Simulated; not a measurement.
**O on a S site in ZnS**

Theory: DFT PBE, scalar-relativistic, plane waves, PAW. Run with 420 eV cutoff, 2×2×2 k-mesh, shifted by half a step, Gaussian smearing of 0.01 eV, collinear spin in charge +1, -1 alone.

Host crystal, relaxed:

```yaml
crystal:
  lattice:
    - [0.00000, 2.72115, 2.72115]
    - [2.72115, 0.00000, 2.72115]
    - [2.72115, 2.72115, 0.00000]
  atoms:
    - { symbol: Zn, position: [0.00000, 0.00000, 0.00000] }
    - { symbol: S, position: [0.25000, 0.25000, 0.25000] }
```

Supercell of 32 atoms, rows in host cell vectors: 3 -1 -1; -1 3 -1; -1 -1 3. Atoms relax at the host's cell, keeping the symmetry that the supercell leaves at the site. The cell is small, so energies carry finite-size errors of tenths of an eV. The host's Kohn–Sham gap is 2.02 eV. Atoms are taken from and returned to the elements' standard states. Charged cells are corrected for image charges with the computed static dielectric tensor (mean 9.4) and aligned with the host's potential at far atoms (alignment terms reach 0.38 eV; the program doubts the alignment in some charges, where it is up to 0.38 eV). No band-filling term is added, and the Fermi level counts from the host's valence band top.

Defect: O on a S site set at (0.250, 0.250, 0.250) of the host cell. Before relaxation its nearest neighbours are 4 Zn at 2.36 Å.

```tsv
charge	E_f at the valence band top (eV)	over the neutral state (eV)	moment (μB)	largest move (Å)	atoms near the site
+1	-0.06	0.47	1.00	0.27	4 Zn at 2.08 Å
0	-0.53	0.00	0.00	0.26	4 Zn at 2.10 Å
-1	2.11	2.65	0.50	0.30	4 Zn at 2.05 Å
```

Among the charges computed the stable one is 0 at the valence band top and stays so across the gap. In charge +1, -1 the extra carrier would gain by moving to a band edge of the host, so it isn't bound in the gap. In charge +1, -1 the cell has partly filled bands: a level of the defect may be part filled, the carrier may sit in the host's bands, or levels may cross between the k points, so transitions that involve it are doubtful. Fractional moments come from partly filled bands of the small cell.

Run times: 7 of the runs behind this (inputs of 2 to 32 atoms) took 10 to 67 s of wall time each (median 39 s), on 1 to 10 threads of various Arm Neoverse and Intel Xeon processors (where recorded). Among them: PBE single point, 16 s on 4 threads; PBE relaxation (3 runs), 47 to 67 s each on 4 threads. Launch command of the longest: `dft run input.yaml --threads 4 --pin off --max-ram 6144MiB --backend cpu --events-out ev --progress --plain --runs-dir out`. This isn't a like-for-like benchmark. Some machines were shared, and the program was a development build.
